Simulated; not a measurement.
# K2PtCl4 (P4/mmm): one cell, many starting occupations, part 3 of 3

How far apart do the states of K2PtCl4 (P4/mmm) lie when only the starting occupations change? Cell and atoms stay fixed.

DFT LDA without U, plane waves, PAW, no spin–orbit coupling unless a run says so.

## 4. Random orbitals: single harmonics, first filling

The input, input.yaml:

```yaml
crystal:
  lattice:
    - [7.02400022, 0.0, 0.0]
    - [0.0, 7.02400022, 0.0]
    - [0.0, 0.0, 4.14700013]
  atoms:
    - { symbol: K, position: [0.0, 0.5, 0.5] }
    - { symbol: K, position: [0.5, 0.0, 0.5] }
    - { symbol: Pt, position: [0.0, 0.0, 0.0], spin: 2.0 }
    - { symbol: Cl, position: [0.2323, 0.2323, 0.0] }
    - { symbol: Cl, position: [0.7677, 0.2323, 0.0] }
    - { symbol: Cl, position: [0.7677, 0.7677, 0.0] }
    - { symbol: Cl, position: [0.2323, 0.7677, 0.0] }
basis:
  ecutwfc: 420
  ecutrho_ratio: 4
kpoints:
  mp_grid: { grid: [3, 3, 5] }
hamiltonian:
  xc: lda
  hubbard:
    sites:
      - { site: 2, l: d, u_eff: 0.0, starting_ns: [{ spin: up, occupation_matrix: s2up }, { spin: down, occupation_matrix: s2down }] }
    occupation_matrices:
      s2up:
        matrix:
          - [0.97, 0.0, 0.0, 0.0, 0.0]
          - [0.0, 0.97, 0.0, 0.0, 0.0]
          - [0.0, 0.0, 0.97, 0.0, 0.0]
          - [0.0, 0.0, 0.0, 0.97, 0.0]
          - [0.0, 0.0, 0.0, 0.0, 0.97]
      s2down:
        matrix:
          - [0.02, 0.0, 0.0, 0.0, 0.0]
          - [0.0, 0.97, 0.0, 0.0, 0.0]
          - [0.0, 0.0, 0.02, 0.0, 0.0]
          - [0.0, 0.0, 0.0, 0.97, 0.0]
          - [0.0, 0.0, 0.0, 0.0, 0.97]
    ns_hold: { iters: 5 }
scf:
  occupations: { method: gaussian, width: 0.05 }
  lower_state_search: "off"
  max_iter: 150
output:
  forces: true
  stress: true
  eigenvalues: true
  populations: true
  hubbard: { sites: [{ site: 2, l: d }] }
  write_density: true
  write_potential: true
  elf: true
  volumetric_format: npy
magnetization:
  spin_polarized: true
```

The typed matrices put 0.97 on the chosen orbitals and 0.02 on the others, and are held for 5 cycles.

On the command line:

```console
$ dft run input.yaml --threads 4 --pin off --max-ram 6144MiB --backend cpu --events-out ev --progress --plain --runs-dir out
```

The log of the run (excerpt; [...] marks lines left out):

```text
Warning: crystal.symmetry: narrowed to the stabiliser of the occupation matrices — unitary ops 16 → 8; lowered by the specified shell (site 2, l: d); largest admitted image defect 4.4e-16, smallest excluded 9.5e-1 — at a splitting's scale: the group the occupation matrices' own texture admits
Warning: RAYON_NUM_THREADS=4 ignored (pool sized by the plan → 4); use --threads N
K: projections on atomic orbitals take those of the free atom [Ne] 3s2 3p6 4s1, of charge +0.00 (hamiltonian.pseudopotentials.projection_atoms); the dataset's partial waves leave at most 2.3e-7 of an orbital's norm unspanned inside its sphere
[...]
WARN: the starting moments were not kept: the SCF closed with an absolute magnetisation of 3.6e-6 μB, where they sum to 2 μB in size (1 site). That is at most 0.1 of that sum. Measured as dr2_m measures the in/out step, that magnetisation stands 1.3e-12 eV from none, at or under the [...]
  spilling = 0.004597 (of n_electrons = 64.000000)
--- Occupation matrices: 1 shell (run DFT+U table (all-electron-ortho-atomic); ε = 2.00e-2, provisional) ---
  Pt2 d_5D: site group D4h (4/mmm)
  Pt2 d_5D up     Tr n = 4.4158  λ = 0.521 0.926 0.986 0.991 0.991  [xy 1.00 B2g(1.00) | z2 1.00 A1g(1.00) | 3× xz 0.33 Eg(0.67)]
  Pt2 d_5D dn     Tr n = 4.4158  λ = 0.521 0.926 0.986 0.991 0.991  [xy 1.00 B2g(1.00) | z2 1.00 A1g(1.00) | 3× xz 0.33 Eg(0.67)]
  specified occupation → Pt2 d_5D up: matrix, ‖Δ‖_F = 0.4526, Tr Δ = +0.4342, displaced = 0.2757, d_λ = 0.4526; orbital distance = 0.0000
  specified occupation → Pt2 d_5D dn: matrix, ‖Δ‖_F = 1.4026, Tr Δ = -1.4658, displaced = 1.1821, d_λ = 1.0361; orbital distance = 1.4142
  Tr n, λ and their labels are of the run-group-symmetrised matrices; stabiliser: 32 of 32 elements of G0×{1,Θ} (closed), max defect 8.0e-7 at τ = 4.2e-3
```

It took 8.8 s on 4 threads of Arm Neoverse V1, shared host; peak memory 0.64 GiB.

Result: a gap on the mesh of 1.99 eV, pressure -2.4 GPa, no moment over 0.05 μB in any sphere, largest force component 0.24 eV/Å, 8 symmetry operations imposed. The program reports that the typed filling wasn't kept.

The shells' filling, with natural orbitals sorted by occupation:

```
         shell  channel  electrons  over 0.8  0.2 to 0.8  under 0.2
Pt 5d (atom 3)       up       4.42         4           1          0
Pt 5d (atom 3)     down       4.42         4           1          0
```

Density in a lattice plane of the grid's cell (edges 7.02 and 7.02 Å, at 0.000 of the third edge), which holds Pt and Cl.

Ten even steps from ' ' (0.00 e/Å³) to '@' (11.98 e/Å³):
```
##++::                                      ::++
--::                                          ::
        ........                  ........      
        ..    ....              ....    ..      
        ..    ....              ....    ..      
        ........                  ........      
                                                
                                                
                                                
                                                
                                                
                                                
                                                
        ........                  ........      
        ..    ....              ....    ..      
        ..    ....              ....    ..      
        ........                  ........      
--::                                          ::
##++::                                      ::++
@@%%==..                                  ..==%%
```
Columns run along the first of these edges and rows up along the second, over one cell in 24 and 20 even steps from the bottom left corner. Atoms in the plane (fractional): Pt at (0.00, 0.00), Cl at (0.23, 0.23), Cl at (0.77, 0.23), Cl at (0.77, 0.77), Cl at (0.23, 0.77).

ELF in the same plane.

Ten even steps from ' ' (0.00) to '@' (0.90):
```
##**++--::--------::          ::--------::--++**
**==::--**##%%%%%%**--      --**%%%%%%##**--::==
--::--##@@%%%%@@@@@@**..  ..**@@@@@@%%%%@@##--::
..::**%%%%++++%%@@@@##::  ::##@@@@%%++++%%%%**::
  ::##@@%%==--##@@@@##..  ..##@@@@##--==%%@@##::
  ::##@@@@@@%%%%@@%%++..  ..++%%@@%%%%@@@@@@##::
  ::**@@@@@@@@%%##++--      --++##%%@@@@@@@@**::
    --**%%%%%%**++--..      ..--++**%%%%%%**--  
      ..::--::::..              ..::::--::..    
                                                
      ..::--::::..              ..::::--::..    
    --**%%%%%%**++--..      ..--++**%%%%%%**--  
  ::**@@@@@@@@%%##++--      --++##%%@@@@@@@@**::
  ::##@@@@@@%%%%@@%%++..  ..++%%@@%%%%@@@@@@##::
  ::##@@%%==--##@@@@##..  ..##@@@@##--==%%@@##::
..::**%%%%++++%%@@@@##::  ::##@@@@%%++++%%%%**::
--::--##@@%%%%@@@@@@**..  ..**@@@@@@%%%%@@##--::
**==::--**##%%%%%%**--      --**%%%%%%##**--::==
##**++--::--------::          ::--------::--++**
######++::..                          ..::++####
```
Columns run along the first of these edges and rows up along the second, over one cell in 24 and 20 even steps from the bottom left corner. Atoms in the plane (fractional): Pt at (0.00, 0.00), Cl at (0.23, 0.23), Cl at (0.77, 0.23), Cl at (0.77, 0.77), Cl at (0.23, 0.77).

Both are smooth fields of the valence electrons: close to the nuclei they are not physical.

Outside the cores ELF peaks at 0.90 in the shell around Cl, 0.8 Å from Cl.

## 5. Random orbitals: fully mixed, first filling

input.yaml, as its differences from that of step 4:

```diff
@@ -33,8 +33,8 @@
         matrix:
-          - [0.02, 0.0, 0.0, 0.0, 0.0]
-          - [0.0, 0.97, 0.0, 0.0, 0.0]
-          - [0.0, 0.0, 0.02, 0.0, 0.0]
-          - [0.0, 0.0, 0.0, 0.97, 0.0]
-          - [0.0, 0.0, 0.0, 0.0, 0.97]
-    ns_hold: { iters: 5 }
+          - [0.71517, -0.11858, -0.29307, -0.27339, 0.04955]
+          - [-0.11858, 0.8124, -0.31605, 0.1002, -0.02992]
+          - [-0.29307, -0.31605, 0.31777, 0.08454, -0.03595]
+          - [-0.27339, 0.1002, 0.08454, 0.1717, 0.17081]
+          - [0.04955, -0.02992, -0.03595, 0.17081, 0.93296]
+    ns_hold: { iters: 12 }
 scf:
```

The typed matrices put 0.97 on the chosen orbitals and 0.02 on the others, and are held for 12 cycles.

On the command line:

```console
$ dft run input.yaml --threads 4 --pin off --max-ram 6144MiB --backend cpu --events-out ev --progress --plain --runs-dir out
```

The log of the run (excerpt; [...] marks lines left out):

```text
Warning: crystal.symmetry: narrowed to the stabiliser of the occupation matrices — unitary ops 16 → 2; lowered by the specified shell (site 2, l: d); largest admitted image defect 4.4e-16, smallest excluded 5.5e-1 — at a splitting's scale: the group the occupation matrices' own texture admits
Warning: RAYON_NUM_THREADS=4 ignored (pool sized by the plan → 4); use --threads N
K: projections on atomic orbitals take those of the free atom [Ne] 3s2 3p6 4s1, of charge +0.00 (hamiltonian.pseudopotentials.projection_atoms); the dataset's partial waves leave at most 2.3e-7 of an orbital's norm unspanned inside its sphere
[...]
WARN: the starting moments were not kept: the SCF closed with an absolute magnetisation of 1.8e-6 μB, where they sum to 2 μB in size (1 site). That is at most 0.1 of that sum. Measured as dr2_m measures the in/out step, that magnetisation stands 4.5e-13 eV from none, at or under the [...]
  spilling = 0.004597 (of n_electrons = 64.000000)
--- Occupation matrices: 1 shell (run DFT+U table (all-electron-ortho-atomic); ε = 2.00e-2, provisional) ---
  Pt2 d_5D: site group D4h (4/mmm)
  Pt2 d_5D up     Tr n = 4.4158  λ = 0.521 0.926 0.986 0.991 0.991  [xy 1.00 B2g(1.00) | z2 1.00 A1g(1.00) | 3× xz 0.33 Eg(0.67)]
  Pt2 d_5D dn     Tr n = 4.4158  λ = 0.521 0.926 0.986 0.991 0.991  [xy 1.00 B2g(1.00) | z2 1.00 A1g(1.00) | 3× xz 0.33 Eg(0.67)]
  specified occupation → Pt2 d_5D up: matrix, ‖Δ‖_F = 0.4526, Tr Δ = +0.4342, displaced = 0.2757, d_λ = 0.4526; orbital distance = 0.0000
  specified occupation → Pt2 d_5D dn: matrix, ‖Δ‖_F = 1.4193, Tr Δ = -1.4658, displaced = 1.1973, d_λ = 1.0361; orbital distance = 1.8400
  Tr n, λ and their labels are of the run-group-symmetrised matrices; stabiliser: 32 of 32 elements of G0×{1,Θ} (closed), max defect 1.4e-6 at τ = 4.2e-3
```

It took 30 s on 4 threads of Arm Neoverse V1, shared host; peak memory 0.75 GiB.

End state: a gap on the mesh of 1.99 eV, pressure -2.4 GPa, no moment over 0.05 μB in any sphere, largest force component 0.24 eV/Å, 2 symmetry operations imposed. The program reports that the typed filling wasn't kept.

How the shells are filled (orbitals counted by the eigenvalues of the occupation matrices):

```
         shell  channel  electrons  over 0.8  0.2 to 0.8  under 0.2
Pt 5d (atom 3)       up       4.42         4           1          0
Pt 5d (atom 3)     down       4.42         4           1          0
```

Density in a lattice plane of the grid's cell (edges 7.02 and 7.02 Å, at 0.000 of the third edge), which holds Pt and Cl.

Ten even steps from ' ' (0.00 e/Å³) to '@' (11.98 e/Å³):
```
##++::                                      ::++
--::                                          ::
        ........                  ........      
        ..    ....              ....    ..      
        ..    ....              ....    ..      
        ........                  ........      
                                                
                                                
                                                
                                                
                                                
                                                
                                                
        ........                  ........      
        ..    ....              ....    ..      
        ..    ....              ....    ..      
        ........                  ........      
--::                                          ::
##++::                                      ::++
@@%%==..                                  ..==%%
```
Columns run along the first of these edges and rows up along the second, over one cell in 24 and 20 even steps from the bottom left corner. Atoms in the plane (fractional): Pt at (0.00, 0.00), Cl at (0.23, 0.23), Cl at (0.77, 0.23), Cl at (0.77, 0.77), Cl at (0.23, 0.77).

ELF in the same plane.

Values, 12 rows by 12 columns:
```
0.69 0.23 0.45 0.68 0.65 0.22 0.02 0.22 0.65 0.68 0.45 0.23
0.24 0.45 0.81 0.75 0.90 0.64 0.03 0.64 0.90 0.75 0.81 0.45
0.08 0.68 0.75 0.34 0.86 0.63 0.03 0.63 0.86 0.34 0.75 0.68
0.05 0.65 0.90 0.86 0.76 0.34 0.01 0.34 0.76 0.86 0.90 0.65
0.02 0.22 0.64 0.63 0.34 0.06 0.00 0.06 0.34 0.63 0.64 0.22
0.01 0.02 0.03 0.03 0.01 0.00 0.00 0.00 0.01 0.03 0.03 0.02
0.02 0.22 0.64 0.63 0.34 0.06 0.00 0.06 0.34 0.63 0.64 0.22
0.05 0.65 0.90 0.86 0.76 0.34 0.01 0.34 0.76 0.86 0.90 0.65
0.08 0.68 0.75 0.34 0.86 0.63 0.03 0.63 0.86 0.34 0.75 0.68
0.24 0.45 0.81 0.75 0.90 0.64 0.03 0.64 0.90 0.75 0.81 0.45
0.69 0.23 0.45 0.68 0.65 0.22 0.02 0.22 0.65 0.68 0.45 0.23
0.66 0.69 0.24 0.08 0.05 0.02 0.01 0.02 0.05 0.08 0.24 0.69
```
Columns run along the first of these edges and rows up along the second, over one cell in 12 and 12 even steps from the bottom left corner. Atoms in the plane (fractional): Pt at (0.00, 0.00), Cl at (0.23, 0.23), Cl at (0.77, 0.23), Cl at (0.77, 0.77), Cl at (0.23, 0.77).

Both are smooth fields of the valence electrons: close to the nuclei they are not physical.

Outside the cores ELF peaks at 0.90 in the shell around Cl, 0.8 Å from Cl.

## 6. Random orbitals: drawn by pairs, first filling

input.yaml, as its differences from that of step 5:

```diff
@@ -33,8 +33,8 @@
         matrix:
-          - [0.71517, -0.11858, -0.29307, -0.27339, 0.04955]
-          - [-0.11858, 0.8124, -0.31605, 0.1002, -0.02992]
-          - [-0.29307, -0.31605, 0.31777, 0.08454, -0.03595]
-          - [-0.27339, 0.1002, 0.08454, 0.1717, 0.17081]
-          - [0.04955, -0.02992, -0.03595, 0.17081, 0.93296]
-    ns_hold: { iters: 12 }
+          - [0.73413, 0.0, -0.41042, 0.0, 0.0]
+          - [0.0, 0.97, 0.0, 0.0, 0.0]
+          - [-0.41042, 0.0, 0.25587, 0.0, 0.0]
+          - [0.0, 0.0, 0.0, 0.02, 0.0]
+          - [0.0, 0.0, 0.0, 0.0, 0.97]
+    ns_hold: until_converged
 scf:
@@ -49,6 +49,2 @@
   hubbard: { sites: [{ site: 2, l: d }] }
-  write_density: true
-  write_potential: true
-  elf: true
-  volumetric_format: npy
 magnetization:
```

The typed matrices put 0.97 on the chosen orbitals and 0.02 on the others, and are held until the SCF converges, then released.

On the command line:

```console
$ dft run input.yaml --threads 4 --pin off --max-ram 6144MiB --backend cpu --events-out ev --progress --plain --runs-dir out
```

The log of the run (excerpt; [...] marks lines left out):

```text
Warning: crystal.symmetry: narrowed to the stabiliser of the occupation matrices — unitary ops 16 → 4; lowered by the specified shell (site 2, l: d); largest admitted image defect 4.4e-16, smallest excluded 7.1e-1 — at a splitting's scale: the group the occupation matrices' own texture admits
Warning: RAYON_NUM_THREADS=4 ignored (pool sized by the plan → 4); use --threads N
K: projections on atomic orbitals take those of the free atom [Ne] 3s2 3p6 4s1, of charge +0.00 (hamiltonian.pseudopotentials.projection_atoms); the dataset's partial waves leave at most 2.3e-7 of an orbital's norm unspanned inside its sphere
[...]
WARN: the starting moments were not kept: the SCF closed with an absolute magnetisation of 3.6e-6 μB, where they sum to 2 μB in size (1 site). That is at most 0.1 of that sum. Measured as dr2_m measures the in/out step, that magnetisation stands 1.6e-12 eV from none, at or under the [...]
  spilling = 0.004597 (of n_electrons = 64.000000)
--- Occupation matrices: 1 shell (run DFT+U table (all-electron-ortho-atomic); ε = 2.00e-2, provisional) ---
  Pt2 d_5D: site group D4h (4/mmm)
  Pt2 d_5D up     Tr n = 4.4158  λ = 0.521 0.926 0.986 0.991 0.991  [xy 1.00 B2g(1.00) | z2 1.00 A1g(1.00) | 3× xz 0.33 Eg(0.67)]
  Pt2 d_5D dn     Tr n = 4.4158  λ = 0.521 0.926 0.986 0.991 0.991  [xy 1.00 B2g(1.00) | z2 1.00 A1g(1.00) | 3× xz 0.33 Eg(0.67)]
  specified occupation → Pt2 d_5D up: matrix, ‖Δ‖_F = 0.4526, Tr Δ = +0.4342, displaced = 0.2757, d_λ = 0.4526; orbital distance = 0.0000
  specified occupation → Pt2 d_5D dn: matrix, ‖Δ‖_F = 1.4319, Tr Δ = -1.4658, displaced = 1.2104, d_λ = 1.0361; orbital distance = 1.8717
  Tr n, λ and their labels are of the run-group-symmetrised matrices; stabiliser: 32 of 32 elements of G0×{1,Θ} (closed), max defect 1.6e-6 at τ = 4.2e-3
```

Wall time 16 s (4 threads of Arm Neoverse V1, shared host); peak memory 0.69 GiB.

Result: a gap on the mesh of 1.99 eV, pressure -2.4 GPa, no moment over 0.05 μB in any sphere, largest force component 0.24 eV/Å, 4 symmetry operations imposed. The program reports that the typed filling wasn't kept.

The shells' filling, with natural orbitals sorted by occupation:

```csv
shell,channel,electrons,over 0.8,0.2 to 0.8,under 0.2
Pt 5d (atom 3),up,4.42,4,1,0
Pt 5d (atom 3),down,4.42,4,1,0
```

## 7. From atoms, default search

The input, input.yaml:

```yaml
crystal:
  lattice:
    - [7.02400022, 0.0, 0.0]
    - [0.0, 7.02400022, 0.0]
    - [0.0, 0.0, 4.14700013]
  atoms:
    - { symbol: K, position: [0.0, 0.5, 0.5] }
    - { symbol: K, position: [0.5, 0.0, 0.5] }
    - { symbol: Pt, position: [0.0, 0.0, 0.0], spin: 2.0 }
    - { symbol: Cl, position: [0.2323, 0.2323, 0.0] }
    - { symbol: Cl, position: [0.7677, 0.2323, 0.0] }
    - { symbol: Cl, position: [0.7677, 0.7677, 0.0] }
    - { symbol: Cl, position: [0.2323, 0.7677, 0.0] }
basis:
  ecutwfc: 420
  ecutrho_ratio: 4
kpoints:
  mp_grid: { grid: [3, 3, 5] }
hamiltonian:
  xc: lda
scf:
  occupations: { method: gaussian, width: 0.05 }
output:
  forces: true
  stress: true
  eigenvalues: true
  populations: true
  hubbard: { sites: [{ site: 2, l: d }] }
  write_density: true
  write_potential: true
  elf: true
  volumetric_format: npy
magnetization:
  spin_polarized: true
```

On the command line:

```console
$ dft run input.yaml --threads 4 --pin off --max-ram 6144MiB --backend cpu --events-out ev --progress --plain --runs-dir out
```

The log of the run (excerpt; [...] marks lines left out):

```text
Warning: RAYON_NUM_THREADS=4 ignored (pool sized by the plan → 4); use --threads N
[...]
[... 5 set-up lines as earlier in the session ...]
[...]
Crystal: 7 atoms, lattice volume = 204.599 Å³
Basis set: ecut = 420 eV, 4009 PW (Γ)
[...]
WARN: the starting moments were not kept: the SCF closed with an absolute magnetisation of 1.1e-6 μB, where they sum to 2 μB in size (1 site). That is at most 0.1 of that sum. Measured as dr2_m measures the in/out step, that magnetisation stands 9.3e-14 eV from none, at or under the [...]
     3     Cl      7.4010    -0.0000
     4     Cl      7.4010    -0.0000
     5     Cl      7.4010    -0.0000
     6     Cl      7.4010    -0.0000
  spilling = 0.004600 (of n_electrons = 64.000000)
--- Occupation matrices: 1 shell (Löwdin-built; ε = 2.00e-2, provisional) ---
  Pt2 d_5D: site group D4h (4/mmm)
  Pt2 d_5D up     Tr n = 4.4138  λ = 0.520 0.926 0.986 0.991 0.991  [xy 1.00 B2g(1.00) | z2 1.00 A1g(1.00) | 3× xz 0.33 Eg(0.67)]
  Pt2 d_5D dn     Tr n = 4.4138  λ = 0.520 0.926 0.986 0.991 0.991  [xy 1.00 B2g(1.00) | z2 1.00 A1g(1.00) | 3× xz 0.33 Eg(0.67)]
  Tr n, λ and their labels are of the run-group-symmetrised matrices; stabiliser: 32 of 32 elements of G0×{1,Θ} (closed), max defect 2.0e-7 at τ = 4.2e-3
```

Run time: 4.1 s. Hardware: 4 threads of Arm Neoverse V1, shared host; peak memory 0.58 GiB.

Result: a gap on the mesh of 1.99 eV, pressure -2.4 GPa, no moment over 0.05 μB in any sphere, largest force component 0.24 eV/Å, 16 symmetry operations imposed.

How the shells are filled (orbitals counted by the eigenvalues of the occupation matrices):

```
         shell  channel  electrons  over 0.8  0.2 to 0.8  under 0.2
Pt 5d (atom 3)       up       4.41         4           1          0
Pt 5d (atom 3)     down       4.41         4           1          0
```

Density in a lattice plane of the grid's cell (edges 7.02 and 7.02 Å, at 0.000 of the third edge), which holds Pt and Cl.

Ten even steps from '0' (0.00 e/Å³) to '9' (11.98 e/Å³):
```
752000000000000000000025
320000000000000000000002
000011110000000001111000
000010011000000011001000
000010011000000011001000
000011110000000001111000
000000000000000000000000
000000000000000000000000
000000000000000000000000
000000000000000000000000
000000000000000000000000
000000000000000000000000
000000000000000000000000
000011110000000001111000
000010011000000011001000
000010011000000011001000
000011110000000001111000
320000000000000000000002
752000000000000000000025
984100000000000000000148
```
Columns run along the first of these edges and rows up along the second, over one cell in 24 and 20 even steps from the bottom left corner. Atoms in the plane (fractional): Pt at (0.00, 0.00), Cl at (0.23, 0.23), Cl at (0.77, 0.23), Cl at (0.77, 0.77), Cl at (0.23, 0.77).

ELF in the same plane.

Values, 12 rows by 12 columns:
```
0.69 0.23 0.45 0.68 0.65 0.22 0.02 0.22 0.65 0.68 0.45 0.23
0.24 0.45 0.81 0.75 0.90 0.64 0.03 0.64 0.90 0.75 0.81 0.45
0.08 0.68 0.75 0.34 0.86 0.63 0.03 0.63 0.86 0.34 0.75 0.68
0.05 0.65 0.90 0.86 0.76 0.34 0.01 0.34 0.76 0.86 0.90 0.65
0.02 0.22 0.64 0.63 0.34 0.06 0.00 0.06 0.34 0.63 0.64 0.22
0.01 0.02 0.03 0.03 0.01 0.00 0.00 0.00 0.01 0.03 0.03 0.02
0.02 0.22 0.64 0.63 0.34 0.06 0.00 0.06 0.34 0.63 0.64 0.22
0.05 0.65 0.90 0.86 0.76 0.34 0.01 0.34 0.76 0.86 0.90 0.65
0.08 0.68 0.75 0.34 0.86 0.63 0.03 0.63 0.86 0.34 0.75 0.68
0.24 0.45 0.81 0.75 0.90 0.64 0.03 0.64 0.90 0.75 0.81 0.45
0.69 0.23 0.45 0.68 0.65 0.22 0.02 0.22 0.65 0.68 0.45 0.23
0.66 0.69 0.24 0.08 0.05 0.02 0.01 0.02 0.05 0.08 0.24 0.69
```
Columns run along the first of these edges and rows up along the second, over one cell in 12 and 12 even steps from the bottom left corner. Atoms in the plane (fractional): Pt at (0.00, 0.00), Cl at (0.23, 0.23), Cl at (0.77, 0.23), Cl at (0.77, 0.77), Cl at (0.23, 0.77).

Both are smooth fields of the valence electrons: close to the nuclei they are not physical.

Outside the cores ELF peaks at 0.90 in the shell around Cl, 0.8 Å from Cl.

## 8. The states in order of energy

This closing draws on all 3 parts.

Energies count from the lowest free state and have the smearing extrapolated to zero.

| start | energy (meV/atom) | gap (eV) | pressure (GPa) | largest moment (μB) | SCF cycles | time |
| --- | --- | --- | --- | --- | --- | --- |
| from atoms, symmetry kept, no search | 0.0 | 1.99 | -2.4 | 0.00 | 14 | 4.4 s |
| random orbitals: drawn by pairs, first filling | 0.0 | 1.99 | -2.4 | 0.00 | 25 | 16 s |
| random orbitals: fully mixed, first filling | 0.0 | 1.99 | -2.4 | 0.00 | 29 | 30 s |
| random orbitals: single harmonics, first filling | 0.0 | 1.99 | -2.4 | 0.00 | 18 | 8.8 s |
| natural orbitals of the symmetric run, filled by rank | 0.0 | 1.99 | -2.4 | 0.00 | 23 | 9.1 s |
| from atoms, default search | 0.0 | 1.99 | -2.4 | 0.00 | 10 | 4.1 s |

The 6 free runs end within about 1 meV/atom of each other. The run with the program's default settings reaches the lowest one found. The lowest state found need not be the ground state, and the geometry wasn't relaxed for any of them. Spin–orbit coupling is left out.
